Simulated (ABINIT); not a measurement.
Runs of ABINIT 10.8.3 (patched build) on BaO2. It takes space group I4/mmm (No. 139, tetragonal). The conventional cell has a = 3.802 Å, b = 3.802 Å, c = 6.779 Å, α = 90.00°, β = 90.00°, γ = 90.00°. Ba (site symmetry 4/mmm) is surrounded by 10 O at 2.65 to 2.79 Å. Around O (site symmetry 4mm) lie 1 O at 1.48 Å. 

```tsv
task	level	potentials or basis	k mesh	cutoff (eV)	smearing	fine-grid cutoff	most SCF steps	dielectric constant that sets the share	stop of the response cycle (tolvrs)	acoustic sum rule (asr)	mesh quality	gap on the mesh (eV)	largest force (eV/Å)
single point	PBE	JTH PAW PBE v2.0	10 × 10 × 10	626	fermi-dirac 0.05 eV	1224.51 eV	-	-	-	-	not flagged	(a)	0.07
single point	PBE-EpsX	PseudoDojo NC SR PBE v0.4.1 standard	3 × 3 × 3	952	fixed	-	60	3.57781	-	-	coarse	5.17	(b)
dielectric tensor	PBE	PseudoDojo NC SR PBE v0.4.1 standard	8 × 8 × 8	952	fixed	-	-	-	1e-08	1	not flagged	-	0.09
single point	PBE	PseudoDojo NC SR PBE v0.4.1 standard	8 × 8 × 8	952	fermi-dirac 0.05 eV	-	-	-	-	-	not flagged	2.21	0.09
```

Alike in all rows: no spin polarisation; cell as given.

Q: Estimate the missing entries.

A: (a) 2.17; (b) 0.74.

Caveats: some runs use coarse meshes; spin-orbit coupling is left out, which moves the levels of the heavy elements (some runs); this release of the barium file is off (some runs); this set's barium file shifts pressures by 1.5 GPa and gaps by 0.1 eV against other sets (some runs); the atomic spheres overlap (some runs); exact exchange is summed on a coarse mesh, which widens gaps by tenths of an eV (some runs); the potentials were made for another functional, which shifts forces and pressure (some runs).

A k mesh can miss the band edges, and the runs leave out spin-orbit coupling on Ba.

Cost: 4 timed runs behind this (inputs of 3 atoms) took 30 s to 8.9 min of wall time each, on 1 to 4 threads or MPI ranks of Arm Neoverse V2. Among them: PBE single point (2 runs), 30 to 80 s each on 1 to 4 threads or MPI ranks; PBE-EpsX single point, 8.7 min on 4 MPI ranks. Each time covers all that its run computed. The hosts were shared, so the times are rough.
